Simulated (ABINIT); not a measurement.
# Ti3Ag (P4/mmm) in ABINIT: relaxation of cell and atoms with LDA

Aim: the relaxation of cell and atoms of Ti3Ag with LDA.

All numbers are computed with ABINIT 10.8.3 (patched build); they aren't measurements. Logs are shortened: lines on timing, memory, paths and dates and some standing lists are left out, and cuts for length are marked. The log counts tension as positive stress, the text compression.

## (1) The structure

It takes space group P4/mmm (No. 123, tetragonal). Conventional cell: a = 4.187 Å, b = 4.187 Å, c = 3.950 Å, α = 90.00°, β = 90.00°, γ = 90.00°. Around Ag (site symmetry 4/mmm) lie 12 Ti at 2.88 to 2.96 Å. Ti (site symmetry 4/mmm) is surrounded by 8 Ti at 2.88 Å and 4 Ag at 2.96 Å. Around Ti (site symmetry mmm) lie 4 Ag at 2.88 Å and 8 Ti at 2.88 to 2.96 Å.

## (2) Relaxation of cell and atoms, LDA

File run.abi:

```
pp_dirpath "./"
pseudos "Ag.LDA_PW-JTH.xml, Ti.LDA_PW-JTH.xml"

acell 3*1.0 Angstrom
rprim
     4.1870000000     0.0000000000     0.0000000000
     0.0000000000     4.1870000000     0.0000000000
     0.0000000000     0.0000000000     3.9500000000
ntypat 2
znucl 47 22
natom 4
typat 1 2 2 2
xred
     0.0000000000     0.0000000000     0.0000000000
     0.5000000000     0.5000000000     0.0000000000
     0.5000000000     0.0000000000     0.5000000000
     0.0000000000     0.5000000000     0.5000000000
chkprim 0
chksymtnons 0
tolsym 1.0e-6

ecut 17.0
pawecutdg 34.0

kptopt 1
ngkpt 7 7 7
nshiftk 1
shiftk 0.0 0.0 0.0

ixc 7

nband 29
occopt 3
tsmear 0.05 eV

nstep 100
tolvrs 1.0e-9

iomode 3
prtwf 0
prtden 0
prteig 0
prtebands 0
enunit 1

ionmov 2
ntime 60
tolmxf 5.0e-5
optcell 2
dilatmx 1.08
ecutsm 0.5
```

Potentials or basis: JTH PAW LDA v2.0.

Started as:

```
$ mpirun --bind-to none -np 4 abinit run.abi > log 2>&1
```

run.abo:

```text
.Version 10.8.3 of ABINIT
 Symmetries : space group P4/m m m (#123); Bravais tP (primitive tetrag.)
================================================================================
 Values of the parameters that define the memory need of the present run
     intxc =       0    ionmov =       2      iscf =      17    lmnmax =      18
     lnmax =       6     mgfft =      32  mpssoang =       3    mqgrid =    3001
     natom =       4  nloc_mem =       2    nspden =       1   nspinor =       1
    nsppol =       1      nsym =      16    n1xccc =       1    ntypat =       2
    occopt =       3   xclevel =       1
       mpw =        1992          nfft =       30720          nkpt =          40
Pmy_natom=         1
 PAW method is used; the additional fine FFT grid is defined by:
   mgfftf=        48    nfftf =    103680
================================================================================
================================================================================

--------------------------------------------------------------------------------
------------- Echo of variables that govern the present computation ------------
--------------------------------------------------------------------------------
 -outvars: echo values of preprocessed input variables --------
            acell      1.8897261259E+00  1.8897261259E+00  1.8897261259E+00 Bohr
              amu      1.07868200E+02  4.78800000E+01
          chkprim           0
      chksymtnons           0
          dilatmx      1.08000000E+00
             ecut      1.70000000E+01 Hartree
           ecutsm      5.00000000E-01 Hartree
           enunit           1
           ionmov           2
              ixc           7
         kptrlatt        7    0    0      0    7    0      0    0    7
          kptrlen      5.22509274E+01
            natom           4
            nband          29
            ngfft          32      32      30
          ngfftdg          48      48      45
             nkpt          40
            nstep         100
             nsym          16
            ntime          60
           ntypat           2
           occopt           3
          optcell           2
        pawecutdg      3.40000000E+01 Hartree
           prtden           0
        prtebands           0
           prteig           0
            prtwf           0
            rprim      4.1870000000E+00  0.0000000000E+00  0.0000000000E+00
                       0.0000000000E+00  4.1870000000E+00  0.0000000000E+00
                       0.0000000000E+00  0.0000000000E+00  3.9500000000E+00
          spgroup         123
           tolsym      1.00000000E-06
           tolvrs      1.00000000E-09
           tsmear      1.83746611E-03 Hartree
            typat      1  2  2  2
           useylm           1
           xangst      0.0000000000E+00  0.0000000000E+00  0.0000000000E+00
                       2.0935000000E+00  2.0935000000E+00  0.0000000000E+00
                       2.0935000000E+00  0.0000000000E+00  1.9750000000E+00
                       0.0000000000E+00  2.0935000000E+00  1.9750000000E+00
            xcart      0.0000000000E+00  0.0000000000E+00  0.0000000000E+00
                       3.9561416446E+00  3.9561416446E+00  0.0000000000E+00
                       3.9561416446E+00  0.0000000000E+00  3.7322090987E+00
                       0.0000000000E+00  3.9561416446E+00  3.7322090987E+00
             xred      0.0000000000E+00  0.0000000000E+00  0.0000000000E+00
                       5.0000000000E-01  5.0000000000E-01  0.0000000000E+00
                       5.0000000000E-01  0.0000000000E+00  5.0000000000E-01
                       0.0000000000E+00  5.0000000000E-01  5.0000000000E-01
            znucl       47.00000   22.00000

================================================================================

 chkinp: Checking input parameters for consistency.

================================================================================
== DATASET  1 ==================================================================

--- !DatasetInfo
iteration_state: {dtset: 1, }
dimensions: {natom: 4, nkpt: 40, mband: 29, nsppol: 1, nspinor: 1, nspden: 1, mpw: 1992, }
cutoff_energies: {ecut:  17.0, pawecutdg:  34.0, }
electrons: {nelect:   4.70000000E+01, charge:   0.00000000E+00, occopt:   3.00000000E+00, tsmear:   1.83746611E-03, }
meta: {optdriver: 0, ionmov: 2, optcell: 2, iscf: 17, paral_kgb: 0, }
...

 Exchange-correlation functional for the present dataset will be:
  LDA: Perdew-Wang 92 LSD fit to Ceperley-Alder data - ixc=7
  J.P.Perdew and Y.Wang, PRB 45, 13244 (1992)

 Real(R)+Recip(G) space primitive vectors, cartesian coordinates (Bohr,Bohr^-1):
 R(1)=  7.9122833  0.0000000  0.0000000  G(1)=  0.1263858  0.0000000  0.0000000
 R(2)=  0.0000000  7.9122833  0.0000000  G(2)=  0.0000000  0.1263858  0.0000000
 R(3)=  0.0000000  0.0000000  7.4644182  G(3)=  0.0000000  0.0000000  0.1339689
 Unit cell volume ucvol=  4.6730413E+02 bohr^3
 Angles (23,13,12)=  9.00000000E+01  9.00000000E+01  9.00000000E+01 degrees

 Coarse grid specifications (used for wave-functions):

 getcut: wavevector=  0.0000  0.0000  0.0000  ngfft=  32  32  30
         ecut(hartree)=     19.829   => boxcut(ratio)=   2.00499

 Fine grid specifications (used for densities):

 getcut: wavevector=  0.0000  0.0000  0.0000  ngfft=  48  48  45
         ecut(hartree)=     39.658   => boxcut(ratio)=   2.07935

--- Pseudopotential description ------------------------------------------------
- pspini: atom type   1  psp file is ./Ag.LDA_PW-JTH.xml
 Pseudopotential format is: paw10
 basis_size (lnmax)=  6 (lmn_size= 18), orbitals=   0   0   1   1   2   2
 Spheres core radius: rc_sph= 2.51516130
 Shapefunction is BESSEL type: shapef(r,l)=aa(1,l)*jl(q(1,l)*r)+aa(2,l)*jl(q(2,l)*r)
 Radius for shape functions =  2.20290272
 Compensation charge density is not taken into account in XC energy/potential

- pspini: atom type   2  psp file is ./Ti.LDA_PW-JTH.xml
 Pseudopotential format is: paw10
 basis_size (lnmax)=  6 (lmn_size= 18), orbitals=   0   0   1   1   2   2
 Spheres core radius: rc_sph= 2.30802695
 Shapefunction is BESSEL type: shapef(r,l)=aa(1,l)*jl(q(1,l)*r)+aa(2,l)*jl(q(2,l)*r)
 Radius for shape functions =  2.01037111
 Compensation charge density is not taken into account in XC energy/potential

   5.37677283E+03                                ecore*ucvol(ha*bohr**3)
--------------------------------------------------------------------------------

================================================================================

=== [ionmov= 2] Broyden-Fletcher-Goldfarb-Shanno method (forces)
================================================================================

--- Iteration: ( 1/60) Internal Cycle: (1/1)
--------------------------------------------------------------------------------

---SELF-CONSISTENT-FIELD CONVERGENCE--------------------------------------------
[... 1028 lines left out ...]
 Difference of energy with previous step (new-old):
           Absolute (Ha)=-1.76515E-06
           Relative     =-8.22836E-09

--- Iteration: (10/60) Internal Cycle: (1/1)
--------------------------------------------------------------------------------

---SELF-CONSISTENT-FIELD CONVERGENCE--------------------------------------------

--- !BeginCycle
iteration_state: {dtset: 1, itime: 10, icycle: 1, }
solver: {iscf: 17, nstep: 100, nline: 4, wfoptalg: 10, }
tolerances: {tolvrs: 1.00E-09, }
...
[... 97 lines left out ...]
 Difference of energy with previous step (new-old):
           Absolute (Ha)=-1.36188E-08
           Relative     =-6.34849E-11

 At Broyd/MD step  10, gradients are converged :
  max grad (force/stress) = 9.8579E-07 < tolmxf= 5.0000E-05 ha/bohr (free atoms)

================================================================================

 ----iterations are completed or convergence reached----

 Mean square residual over all n,k,spin=   40.243E-10; max=  41.415E-07
 reduced coordinates (array xred) for    4 atoms
       0.000000000000      0.000000000000      0.000000000000
       0.500000000000      0.500000000000      0.000000000000
       0.500000000000      0.000000000000      0.500000000000
       0.000000000000      0.500000000000      0.500000000000
 rms dE/dt=  0.0000E+00; max dE/dt=  0.0000E+00; dE/dt below (all hartree)
    1       0.000000000000      0.000000000000      0.000000000000
    2       0.000000000000      0.000000000000      0.000000000000
    3       0.000000000000      0.000000000000      0.000000000000
    4       0.000000000000      0.000000000000      0.000000000000

 cartesian coordinates (angstrom) at end:
    1      0.00000000000000     0.00000000000000     0.00000000000000
    2      1.99562745842936     1.99562745842936     0.00000000000000
    3      1.99562745842936     0.00000000000000     1.99552517837863
    4      0.00000000000000     1.99562745842936     1.99552517837863

 cartesian forces (hartree/bohr) at end:
    1     -0.00000000000000    -0.00000000000000    -0.00000000000000
    2     -0.00000000000000    -0.00000000000000    -0.00000000000000
    3     -0.00000000000000    -0.00000000000000    -0.00000000000000
    4     -0.00000000000000    -0.00000000000000    -0.00000000000000
 frms,max,avg= 0.0000000E+00 0.0000000E+00   0.000E+00  0.000E+00  0.000E+00 h/b

 cartesian forces (eV/Angstrom) at end:
    1     -0.00000000000000    -0.00000000000000    -0.00000000000000
    2     -0.00000000000000    -0.00000000000000    -0.00000000000000
    3     -0.00000000000000    -0.00000000000000    -0.00000000000000
    4     -0.00000000000000    -0.00000000000000    -0.00000000000000
 frms,max,avg= 0.0000000E+00 0.0000000E+00   0.000E+00  0.000E+00  0.000E+00 e/A
 length scales=  7.542378691546  7.542378691546  7.541992128978 bohr
              =  3.991254916859  3.991254916859  3.991050356757 angstroms
 Fermi (or HOMO) energy (eV) =   7.39381   Average Vxc (eV)= -11.98385
 Eigenvalues (   eV  ) for nkpt=  40  k points:
 kpt#   1, nband= 29, wtk=  0.00292, kpt=  0.0000  0.0000  0.0000 (reduced coord)
 -48.59569  -48.41352  -48.41342  -25.39055  -25.39055  -25.39053  -25.04690  -25.04685
 -25.04685  -24.77412  -24.77412  -24.77405    0.46681    1.46544    1.46550    1.88840
   1.88840    1.88843    4.29787    6.79957    6.79957    6.79964    7.35484    7.35514
   9.90085    9.90085    9.90086   10.15658   10.15658
 prteigrs : prtvol=0 or 1, do not print more k-points.

--- !EnergyTerms
iteration_state     : {dtset: 1, itime: 10, icycle: 1, }
comment             : Components of total free energy in Hartree
kinetic             :  3.33570980943348E+01
hartree             :  3.81335570369558E+01
xc                  : -2.20244977522483E+01
Ewald energy        : -1.67965873423858E+02
psp_core            :  1.25319584127274E+01
local_psp           : -1.13513591875617E+02
PAW spherical_terms :  4.96301548704496E+00
internal            : -2.14518334020660E+02
'-kT*entropy'       : -2.14015541526199E-03
total_energy        : -2.14520474176075E+02
total_energy_eV     : -5.83739948047618E+03
...

--- !EnergyTermsDC
iteration_state     : {dtset: 1, itime: 10, icycle: 1, }
comment             : '"Double-counting" decomposition of free energy'
band_energy         : -2.37770284197569E+01
Ewald energy        : -1.67965873423858E+02
psp_core            :  1.25319584127274E+01
xc_dc               : -4.50743482295708E+01
PAW spherical_terms :  9.76696082507104E+00
internal            : -2.14518330835387E+02
'-kT*entropy'       : -2.14015541526199E-03
total_energy_dc     : -2.14520470990803E+02
total_energy_dc_eV  : -5.83739939380049E+03
...

--- !EnergyTermsWithPAWCore
iteration_state     : {dtset: 1, itime: 10, icycle: 1, }
comment             : 'Components of total free energy, including PAW core contributions'
Total energy        : -7.86726589215221E+03
Total energy DC     : -7.86726588896693E+03
Total energy (eV)   : -2.14079210891186E+05
Total energy DC (eV): -2.14079210804510E+05
...

 Cartesian components of stress tensor (hartree/bohr^3)
  sigma(1 1)= -9.85785668E-09  sigma(3 2)=  0.00000000E+00
  sigma(2 2)= -9.85785674E-09  sigma(3 1)=  0.00000000E+00
  sigma(3 3)= -7.73615054E-09  sigma(2 1)=  0.00000000E+00

-Cartesian components of stress tensor (GPa)         [Pressure=  2.6922E-04 GPa]
- sigma(1 1)= -2.90028157E-04  sigma(3 2)=  0.00000000E+00
- sigma(2 2)= -2.90028158E-04  sigma(3 1)=  0.00000000E+00
- sigma(3 3)= -2.27605407E-04  sigma(2 1)=  0.00000000E+00

== END DATASET(S) ==============================================================
================================================================================

 -outvars: echo values of variables after computation  --------
            acell      7.5423786915E+00  7.5423786915E+00  7.5419921290E+00 Bohr
           etotal     -2.1452047099E+02
            fcart     -0.0000000000E+00 -0.0000000000E+00 -0.0000000000E+00
                      -0.0000000000E+00 -0.0000000000E+00 -0.0000000000E+00
                      -0.0000000000E+00 -0.0000000000E+00 -0.0000000000E+00
                      -0.0000000000E+00 -0.0000000000E+00 -0.0000000000E+00
           strten     -9.8578566803E-09 -9.8578567358E-09 -7.7361505396E-09
                       0.0000000000E+00  0.0000000000E+00  0.0000000000E+00
           xangst      0.0000000000E+00  0.0000000000E+00  0.0000000000E+00
                       1.9956274584E+00  1.9956274584E+00  0.0000000000E+00
                       1.9956274584E+00  0.0000000000E+00  1.9955251784E+00
                       0.0000000000E+00  1.9956274584E+00  1.9955251784E+00
             xred      0.0000000000E+00  0.0000000000E+00  0.0000000000E+00
                       5.0000000000E-01  5.0000000000E-01  0.0000000000E+00
                       5.0000000000E-01  0.0000000000E+00  5.0000000000E-01
                       0.0000000000E+00  5.0000000000E-01  5.0000000000E-01
 Calculation completed.
```

It took 5.6 min on 4 MPI ranks of Arm Neoverse N1, shared host; peak memory 0.4 GiB.

What came out:

```
Free energy                                           : -5837.3994 eV
Relaxed volume                                        : 15.89 Å³/atom
Relaxed cell                                          : a = 3.991 Å, b = 3.991 Å, c = 3.991 Å, α = 90.00°, β = 90.00°, γ = 90.00°
Space group after relaxing (to 0.05 Å)                : Pm-3m (No. 221)
Energy gained by relaxing                             : 51.2 meV/atom
Ionic steps                                           : 10
Pressure after relaxing                               : 0.0 GPa
Band gap on the k mesh                                : none (metal or under the smearing width)
Valence electrons inside the program's atomic spheres : Ag 10.07; Ti 10.24
```

The path:
| step | energy change (eV) | largest force (eV/Å) | pressure (GPa) | volume (Å³) |
| --- | --- | --- | --- | --- |
| 1 | 0.0000 | 0.0000 | -9.78 | 69.25 |
| 2 | -0.1078 | 0.0000 | -6.77 | 67.20 |
| 3 | -0.1906 | 0.0000 | 1.07 | 63.06 |
| 4 | -0.1927 | 0.0000 | 0.06 | 63.53 |
| 5 | -0.1939 | 0.0000 | -0.16 | 63.63 |
| 6 | -0.2009 | 0.0000 | -0.96 | 64.03 |
| 7 | -0.2039 | 0.0000 | -0.75 | 63.93 |
| 8 | -0.2049 | 0.0000 | -0.20 | 63.67 |
| 9 | -0.2049 | 0.0000 | -0.01 | 63.58 |
| 10 | -0.2049 | 0.0000 | 0.00 | 63.58 |

Final structure:
```
Ag Ti
1.0
     3.99125    0.00000    0.00000
     0.00000    3.99125    0.00000
     0.00000    0.00000    3.99105
Ag Ti
1 3
Cartesian
  0.0000 0.0000 0.0000
  1.9956 1.9956 0.0000
  1.9956 0.0000 1.9955
  0.0000 1.9956 1.9955
```

Levels at points of the mesh, in eV from the Fermi level:
```tsv
k point	band 19	band 20	band 21	band 22	band 23	band 24	band 25	band 26	band 27	band 28
(0.00, 0.00, 0.00)	-3.10	-0.59	-0.59	-0.59	-0.04	-0.04	2.51	2.51	2.51	2.76
```

LDA usually gives volumes a few per cent too small. Zero-point motion and thermal expansion aren't in these numbers.
